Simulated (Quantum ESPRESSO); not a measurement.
## Te3As2 (Kalgoorlieite) under changes of volume

One of the cells (28.453 Å³/atom); the others are scaled copies at fixed shape and fractional positions:

```
Te As
1.0
     7.17865   -2.00995    0.00000
     7.17865    2.00995    0.00000
    -0.88117    0.00000    9.85970
Te As
6 4
Direct
  0.62560 0.62560 0.96450
  0.37440 0.37440 0.03550
  0.22230 0.22230 0.66100
  0.77770 0.77770 0.33900
  0.97110 0.97110 0.71320
  0.02890 0.02890 0.28680
  0.38670 0.38670 0.55940
  0.61330 0.61330 0.44060
  0.79740 0.79740 0.85920
  0.20260 0.20260 0.14080
```

* Program: Quantum ESPRESSO 7.5
* Functional: PBEsol
* Potentials or basis: GBRV 1.5 PBEsol
* Cutoff: 612 eV
* Density cutoff: 4898 eV
* k mesh: 5 × 5 × 2
* Occupations: fermi-dirac, width 0.05 eV
* Spin: no spin polarisation

```tsv
volume (Å³/atom)	energy over the lowest point (meV/atom)	pressure (GPa)	gap on the mesh (eV)
26.745	15.36	3.6	0.40
27.314	5.34	2.1	0.40
27.884	0.39	0.7	0.41
28.453	0.00	-0.5	0.42
29.022	3.69	-1.6	0.42
29.591	?	?	?
30.160	21.64	-3.4	0.43
```

What does the run at 29.591 Å³/atom give?

Energy over the lowest point 11.02 meV/atom; pressure -2.6 GPa; gap on the mesh 0.42 eV.

Worked out: A Birch-Murnaghan fit of order 3 (a polynomial in V^(-2/3)) to the other rows has its minimum at 28.22 Å³/atom with B0 = V·E''(V) = 59 GPa and B' = 4.4 at fixed shape and positions, which overstates the stiffness. It gives 11.03 meV/atom at 29.591 Å³/atom, against the run's 11.02, and -dE/dV = -2.5 GPa, against -2.6. A straight line through the other rows of the gap, of slope 0.271 eV per unit of ln V, gives 0.43 eV, against the run's 0.42.

Energies are extrapolated to zero smearing.

Caveats: spin-orbit coupling is left out, which moves the levels of the heavy elements; an odd mesh through Γ misses points on the zone boundary, where band edges often lie.

Cost: 7 timed runs behind this (PBEsol single point; inputs of 10 atoms) took 2.2 to 3.4 min of wall time each (median 2.9 min), on 2 MPI ranks of Intel Xeon Platinum 8259CL (Skylake/Cascade Lake). Launch command: `OMP_NUM_THREADS=1 mpirun -n 2 pw.x -nk 2 -in pw.in > pw.out`. The hosts were shared with other jobs.
